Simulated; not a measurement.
TiS:

```
Ti S
1.0
     3.26717    0.00000    0.00000
    -1.63359    2.82945    0.00000
     0.00000    0.00000    3.21706
Ti S
1 1
Direct
  0.66667 0.33333 0.00000
  0.00000 0.00000 0.50000
```

The cell comes from a database or a generator and needn't be the stable form of this composition.

| Property | Result |
| --- | --- |
| Program | unnamed code |
| Task | relaxation of cell and atoms |
| Functional | PBEsol |
| Potentials or basis | built-in PAW |
| Cutoff | 420 eV (not typed: the program's choice for these potentials) |
| k mesh | 9 × 9 × 8 |
| Occupations | fermi-dirac, width 0.05 eV |
| Spin | no spin polarisation |

At the start: volume 14.87 Å³/atom.

Q: How do energy, volume and symmetry change on relaxing?

A: It ends after 5 steps and the volume is 14.31 Å³/atom (-3.7 %); space group P-6m2 (No. 187, to 0.05 Å).

The path:
```tsv
step	energy change (eV)	largest force (eV/Å)	volume (Å³)
1	0.0000	0.0000	29.74
2	-0.0190	0.0000	28.68
3	-0.0197	0.0000	28.62
4	-0.0198	0.0000	28.63
5	-0.0197	0.0000	28.63
```

Final structure:
```cif
data_structure
_symmetry_space_group_name_H-M 'P 1'
_symmetry_Int_Tables_number 1
_cell_length_a 3.2236
_cell_length_b 3.2236
_cell_length_c 3.1812
_cell_angle_alpha 90.000
_cell_angle_beta 90.000
_cell_angle_gamma 120.000
_cell_volume 28.63
loop_
_atom_site_label
_atom_site_type_symbol
_atom_site_fract_x
_atom_site_fract_y
_atom_site_fract_z
_atom_site_occupancy
Ti1 Ti 0.66667 0.33333 0.00000 1
S1 S 0.00000 0.00000 0.50000 1
```

Caveat: the plane-wave basis is chosen anew once the cell has moved, so the energies of steps on either side of that aren't comparable; the PAW data sets come from PBE, with cores solved anew for the run's functional, which leaves a small shift of forces and pressure.

A run of the PBEsol cell relaxation behind this (2 atoms in its input) took 5.6 s of wall time on 2 threads of Arm Neoverse V2, with a peak memory of 0.33 GiB. The command was `dft run input.yaml --threads 2 --pin off --max-ram 5632MiB --backend cpu --events-out ev --progress --plain --runs-dir out`. The host was shared with other jobs. The program was a development build.
